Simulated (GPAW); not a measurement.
# AlNi (Pm-3m) in GPAW: relaxation of cell and atoms with PBEsol+D4

Aim: the relaxation of cell and atoms of AlNi with PBEsol+D4.

All numbers are computed with GPAW 26.7.0; they aren't measurements. Logs are shortened: lines on timing, memory, paths and dates and some standing lists are left out, and cuts for length are marked. The log counts tension as positive stress, the text compression.

## (1) The structure

Symmetry: Pm-3m, No. 221, cubic system. Conventional cell: a = 2.881 Å, b = 2.881 Å, c = 2.881 Å, α = 90.00°, β = 90.00°, γ = 90.00°. Ni (site symmetry m-3m) has 8 Al at 2.50 Å as nearest neighbours. Around Al (site symmetry m-3m) lie 8 Ni at 2.50 Å.

## (2) Relaxation of cell and atoms, PBEsol+D4, collinear spin, ferromagnetic start

Input file run.py:

```python
from ase import Atoms
from ase.calculators.mixing import SumCalculator
from ase.filters import FrechetCellFilter
from ase.io import write
from ase.optimize import BFGS
from dftd4.ase import DFTD4
from gpaw import GPAW, PW, setup_paths

setup_paths.insert(0, '.')

atoms = Atoms(['Ni', 'Al'],
              cell=[[2.881, 0.0, 0.0],
                    [0.0, 2.881, 0.0],
                    [0.0, 0.0, 2.881]],
              scaled_positions=[[0.5, 0.5, 0.5],
                                [0.0, 0.0, 0.0]],
              pbc=True)
atoms.set_initial_magnetic_moments([1.0, 0.0])

calc = GPAW(mode=PW(600),
            xc='PBEsol',
            kpts={'size': (9, 9, 9), 'gamma': True},
            occupations={'name': 'fermi-dirac', 'width': 0.05},
            nbands=20,
            convergence={'density': 1e-05, 'forces': 0.0001},
            maxiter=150,
            txt='gpaw.txt')
atoms.calc = SumCalculator([calc, DFTD4(method='pbesol')])
opt = BFGS(FrechetCellFilter(atoms), trajectory='relax.traj', logfile='-')
done = opt.run(fmax=0.02, steps=60)
calc.write('gs.gpw')
write('result.traj', atoms)
print('Converged:', done)
print('Cell:', atoms.cell.cellpar().round(4))
print('Volume:', round(atoms.get_volume(), 4))
print(atoms.get_scaled_positions().round(5))
```

Potentials or basis: PAW data sets generated in the run's folder for this functional, pw.

Command:

```console
gpaw-setup -f PBEsol Al Ni
OMP_NUM_THREADS=1 python run.py
```

gpaw.txt:

```text
__  _  _
 | _ |_)|_||  |
 |__||  | ||/\| - 26.7.0

Input parameters:
  mode=PW(ecut=600.0),
  convergence={'density': 1e-05, 'forces': 0.0001},
  kpts=MonkhorstPack(size=(9, 9, 9), gamma=True),
  maxiter=150,
  nbands=20,
  occupations=Occupations(name='fermi-dirac', width=0.05),
  xc=XC(name='PBEsol')

Diagonalizing LCAO Hamiltonian
Converting LCAO to pw mode
   .------.
  /|      |
 * |      |
 | | Ni   |
 | .------.
 |/      /
 Al-----*

Atoms  # Å, Bohr magnetons
|   | symbol |        x |        y |        z |    initial magnetic moments |
|---|--------|----------|----------|----------|-----------------------------|
| 0 |     Ni | 1.440500 | 1.440500 | 1.440500 | ( 0.0000,  0.0000,  1.0000) |
| 1 |     Al | 0.000000 | 0.000000 | 0.000000 | ( 0.0000,  0.0000,  0.0000) |

Unit cell  # Å
| periodic |        x |        y |        z |  lengths |    angles |
|----------|----------|----------|----------|----------|-----------|
|      yes | 2.881000 | 0.000000 | 0.000000 | 2.881000 | 90.000000 |
|      yes | 0.000000 | 2.881000 | 0.000000 | 2.881000 | 90.000000 |
|      yes | 0.000000 | 0.000000 | 2.881000 | 2.881000 | 90.000000 |

Number of symmetries: 48
Symmetry operations  # r_c * U_cc + t_c -> r_c
|    | kind |            matrix            |
|----|------|------------------------------|
|  0 |  E   |  1, 0, 0,  0, 1, 0,  0, 0, 1 |
|  1 |  σ   |  1, 0, 0,  0, 1, 0,  0, 0,-1 |
|  2 |  σ   |  1, 0, 0,  0, 0, 1,  0, 1, 0 |
|  3 |  C4  |  1, 0, 0,  0, 0, 1,  0,-1, 0 |
|  4 |  C4  |  1, 0, 0,  0, 0,-1,  0, 1, 0 |
|  5 |  σ   |  1, 0, 0,  0, 0,-1,  0,-1, 0 |
|  6 |  σ   |  1, 0, 0,  0,-1, 0,  0, 0, 1 |
|  7 |  C2  |  1, 0, 0,  0,-1, 0,  0, 0,-1 |
|  8 |  σ   |  0, 1, 0,  1, 0, 0,  0, 0, 1 |
[... 206 lines left out ...]
Total magnetic moment: (0.000000, 0.000000, 0.000004)

Local magnetic moments
|        x |        y |        z |
|----------|----------|----------|
| 0.000000 | 0.000000 | 0.000001 |  # Ni   0
| 0.000000 | 0.000000 | 0.000001 |  # Al   1

Fermi level: 8.935
Eigenvalues  # (at kpt = [0.000, 0.000, 0.000])
| band index |      eig [eV] | occ [0-1] |      eig [eV] | occ [0-1] |
|------------|---------------|-----------|---------------|-----------|
|          0 |       -54.666 |     1.000 |       -54.666 |     1.000 |
|          1 |       -54.666 |     1.000 |       -54.666 |     1.000 |
|          2 |       -54.666 |     1.000 |       -54.666 |     1.000 |
|          3 |        -2.273 |     1.000 |        -2.273 |     1.000 |
|          4 |         5.640 |     1.000 |         5.640 |     1.000 |
|          5 |         5.640 |     1.000 |         5.640 |     1.000 |
[... 14 lines left out ...]
No gap
No difference between direct/indirect transitions

Stress tensor  # eV/Ang^3
|         x |         y |        z |
[... 34 lines left out ...]
|  0 |  E   |  1, 0, 0,  0, 1, 0,  0, 0, 1 |
|  1 |  σ   |  1, 0, 0,  0, 1, 0,  0, 0,-1 |
|  2 |  σ   |  1, 0, 0,  0, 0, 1,  0, 1, 0 |
|  3 |  C4  |  1, 0, 0,  0, 0, 1,  0,-1, 0 |
|  4 |  C4  |  1, 0, 0,  0, 0,-1,  0, 1, 0 |
|  5 |  σ   |  1, 0, 0,  0, 0,-1,  0,-1, 0 |
|  6 |  σ   |  1, 0, 0,  0,-1, 0,  0, 0, 1 |
|  7 |  C2  |  1, 0, 0,  0,-1, 0,  0, 0,-1 |
|  8 |  σ   |  0, 1, 0,  1, 0, 0,  0, 0, 1 |
[... 204 lines left out ...]
Total magnetic moment: (0.000000, 0.000000, 0.000000)

Local magnetic moments
|        x |        y |         z |
|----------|----------|-----------|
| 0.000000 | 0.000000 | -0.000000 |  # Ni   0
| 0.000000 | 0.000000 |  0.000000 |  # Al   1

Fermi level: 9.042
Eigenvalues  # (at kpt = [0.000, 0.000, 0.000])
| band index |      eig [eV] | occ [0-1] |      eig [eV] | occ [0-1] |
|------------|---------------|-----------|---------------|-----------|
|          0 |       -54.581 |     1.000 |       -54.581 |     1.000 |
|          1 |       -54.581 |     1.000 |       -54.581 |     1.000 |
|          2 |       -54.581 |     1.000 |       -54.581 |     1.000 |
|          3 |        -2.231 |     1.000 |        -2.231 |     1.000 |
|          4 |         5.703 |     1.000 |         5.703 |     1.000 |
|          5 |         5.703 |     1.000 |         5.703 |     1.000 |
[... 14 lines left out ...]
No gap
No difference between direct/indirect transitions

Stress tensor  # eV/Ang^3
|         x |         y |        z |
|-----------|-----------|----------|
|  0.005181 | -0.000000 | 0.000000 |
| -0.000000 |  0.005181 | 0.000000 |
|  0.000000 |  0.000000 | 0.005181 |

Forces  # eV/Ang
|       x |       y |       z |
|---------|---------|---------|
| 0.00000 | 0.00000 | 0.00000 |  # Ni   0
| 0.00000 | 0.00000 | 0.00000 |  # Al   1

Interpolating wave functions to new cell

           Ni

       Al

Atoms  # Å, Bohr magnetons
|   | symbol |         x |         y |        z |    initial magnetic moments |
|---|--------|-----------|-----------|----------|-----------------------------|
| 0 |     Ni |  1.425154 |  1.425154 | 1.425154 | ( 0.0000,  0.0000, -0.0000) |
| 1 |     Al | -0.000000 | -0.000000 | 0.000000 | ( 0.0000,  0.0000,  0.0000) |

Unit cell  # Å
| periodic |        x |         y |         z |  lengths |    angles |
|----------|----------|-----------|-----------|----------|-----------|
|      yes | 2.850309 |  0.000000 |  0.000000 | 2.850309 | 90.000000 |
|      yes | 0.000000 |  2.850309 | -0.000000 | 2.850309 | 90.000000 |
|      yes | 0.000000 | -0.000000 |  2.850309 | 2.850309 | 90.000000 |

Number of symmetries: 48
Symmetry operations  # r_c * U_cc + t_c -> r_c
|    | kind |            matrix            |
|----|------|------------------------------|
|  0 |  E   |  1, 0, 0,  0, 1, 0,  0, 0, 1 |
|  1 |  σ   |  1, 0, 0,  0, 1, 0,  0, 0,-1 |
|  2 |  σ   |  1, 0, 0,  0, 0, 1,  0, 1, 0 |
|  3 |  C4  |  1, 0, 0,  0, 0, 1,  0,-1, 0 |
|  4 |  C4  |  1, 0, 0,  0, 0,-1,  0, 1, 0 |
|  5 |  σ   |  1, 0, 0,  0, 0,-1,  0,-1, 0 |
|  6 |  σ   |  1, 0, 0,  0,-1, 0,  0, 0, 1 |
|  7 |  C2  |  1, 0, 0,  0,-1, 0,  0, 0,-1 |
|  8 |  σ   |  0, 1, 0,  1, 0, 0,  0, 0, 1 |
[... 205 lines left out ...]
Total magnetic moment: (0.000000, 0.000000, -0.000000)

Local magnetic moments
|        x |        y |         z |
|----------|----------|-----------|
| 0.000000 | 0.000000 | -0.000000 |  # Ni   0
| 0.000000 | 0.000000 |  0.000000 |  # Al   1

Fermi level: 9.343
Eigenvalues  # (at kpt = [0.000, 0.000, 0.000])
| band index |      eig [eV] | occ [0-1] |      eig [eV] | occ [0-1] |
|------------|---------------|-----------|---------------|-----------|
|          0 |       -54.343 |     1.000 |       -54.343 |     1.000 |
|          1 |       -54.343 |     1.000 |       -54.343 |     1.000 |
|          2 |       -54.343 |     1.000 |       -54.343 |     1.000 |
|          3 |        -2.115 |     1.000 |        -2.115 |     1.000 |
|          4 |         5.879 |     1.000 |         5.879 |     1.000 |
|          5 |         5.879 |     1.000 |         5.879 |     1.000 |
[... 14 lines left out ...]
No gap
No difference between direct/indirect transitions

Stress tensor  # eV/Ang^3
|         x |         y |         z |
|-----------|-----------|-----------|
| -0.021480 |  0.000000 |  0.000000 |
|  0.000000 | -0.021480 | -0.000000 |
|  0.000000 | -0.000000 | -0.021480 |

Forces  # eV/Ang
|        x |        y |        z |
|----------|----------|----------|
| -0.00000 |  0.00000 | -0.00000 |  # Ni   0
|  0.00000 | -0.00000 | -0.00000 |  # Al   1

# Writing to gs.gpw (mode='')
```

stdout:

```text
Step          Energy          fmax
BFGS:    0      -13.884662        0.397942
BFGS:    1      -13.890533        0.292329
BFGS:    2      -13.897209        0.012064
Converged: True
Cell: [ 2.8503  2.8503  2.8503 90.     90.     90.    ]
Volume: 23.1567
[[0.5 0.5 0.5]
 [0.  0.  0. ]]
```

Run time: 89 s. Hardware: 1 thread of Arm Neoverse V1, shared host; peak memory 0.21 GiB.

What came out:

- Free energy: -13.9003 eV
- Relaxed volume: 11.58 Å³/atom
- Relaxed cell: a = 2.850 Å, b = 2.850 Å, c = 2.850 Å, α = 90.00°, β = 90.00°, γ = 90.00°
- Space group after relaxing (to 0.05 Å): Pm-3m (No. 221)
- Energy gained by relaxing: 6.3 meV/atom
- Ionic steps: 3
- Pressure after relaxing: 0.2 GPa
- Band gap on the k mesh: none (metal or under the smearing width)
- Net moment: 0.00 μB per cell
- Dispersion energy per atom: -0.262 eV

Step by step:
| step | energy change (eV) | largest force (eV/Å) | pressure (GPa) | volume (Å³) |
| --- | --- | --- | --- | --- |
| 1 | 0.0000 | 0.0000 | -5.33 | 23.91 |
| 2 | -0.0059 | 0.0000 | -3.95 | 23.71 |
| 3 | -0.0125 | 0.0000 | 0.17 | 23.16 |

Final structure:
```xyz
2
Lattice="2.8503 0.0000 0.0000 0.0000 2.8503 0.0000 0.0000 0.0000 2.8503" Properties=species:S:1:pos:R:3 pbc="T T T"
Ni    1.4252    1.4252    1.4252
Al    0.0000    0.0000    0.0000
```

Caveat: each step starts from the last one's moments, so a moment once lost doesn't come back; the stock nickel data set gives pressures a few GPa off other programs; the real-space grid changes only in steps as the cell moves; pairwise dispersion overbinds metals, which lowers pressure and volume.
